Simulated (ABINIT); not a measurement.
Runs of ABINIT 10.8.3 (patched build) on NbC (Niobocarbide). The structure is cubic, space group Fm-3m (No. 225). Conventional cell: a = 4.469 Å, b = 4.469 Å, c = 4.469 Å, α = 90.00°, β = 90.00°, γ = 90.00°. Nb (site symmetry m-3m) is surrounded by 6 C at 2.23 Å. C (site symmetry m-3m) has 6 Nb at 2.23 Å as nearest neighbours. 

```tsv
task	level	potentials or basis	spin	k mesh	dispersion computed by	gap on the mesh (eV)	pressure (GPa)	V0 of scaled cells (Å³/atom)	B0 (GPa)
single point	PBEsol	JTH PAW PBE v2.0	off	8 × 8 × 8	-	none	-4.5	-	-
equation of state	revPBE	JTH PAW PBE v2.0	off	10 × 10 × 10	-	-	-	11.37	(b)
equation of state	LDA-PZ	JTH PAW LDA v2.0	off	10 × 10 × 10	-	-	-	10.84	333
band structure	PBEsol	JTH PAW PBE v2.0	off	10 × 10 × 10	-	none	-4.7	-	-
equation of state	revPBE+D4	JTH PAW PBE v2.0	off	10 × 10 × 10	dftd4 4.3.1	-	-	(a)	311
equation of state	BP86+D3	JTH PAW PBE v2.0	off	10 × 10 × 10	-	-	-	(c)	318
equation of state	BLYP+D3(BJ)	JTH PAW PBE v2.0	off	10 × 10 × 10	-	-	-	11.04	306
band structure	WC	JTH PAW PBE v2.0	SOC, no magnetisation	10 × 10 × 10	-	none	-3.3	-	-
```

Alike in all rows: cell as given; cutoff (eV) 544; smearing fermi-dirac 0.05 eV.

Fill in the values left out.

(a) 11.00; (b) 291; (c) 10.96.

Caveats: the PAW data sets were made with another functional, which shifts forces and pressure a little (some runs); pressures at fixed basis lie under the slope of the energies (some runs).

A k mesh can miss the band edges, and rows without SOC leave out spin-orbit coupling on Nb.

A gap of «none» marks a metal or a gap under the smearing width.

Runs at the PBE level aren't shown here.

Time and hardware: 8 timed runs behind this (inputs of 2 atoms) needed 13 s to 2.7 min of wall time each (median 82 s), on one thread of Arm Neoverse V2. For example: PBEsol single point, 13 s; PBEsol band structure, 29 s; revPBE equation of state, 79 s; BP86+D3 equation of state, 85 s; revPBE+D4 equation of state, 1.7 min; WC band structure with spin-orbit coupling, 2.7 min. Launch command of the longest: `abinit run.abi > log 2>&1`. This isn't a like-for-like benchmark. The hosts were shared with other jobs, which can slow a run.
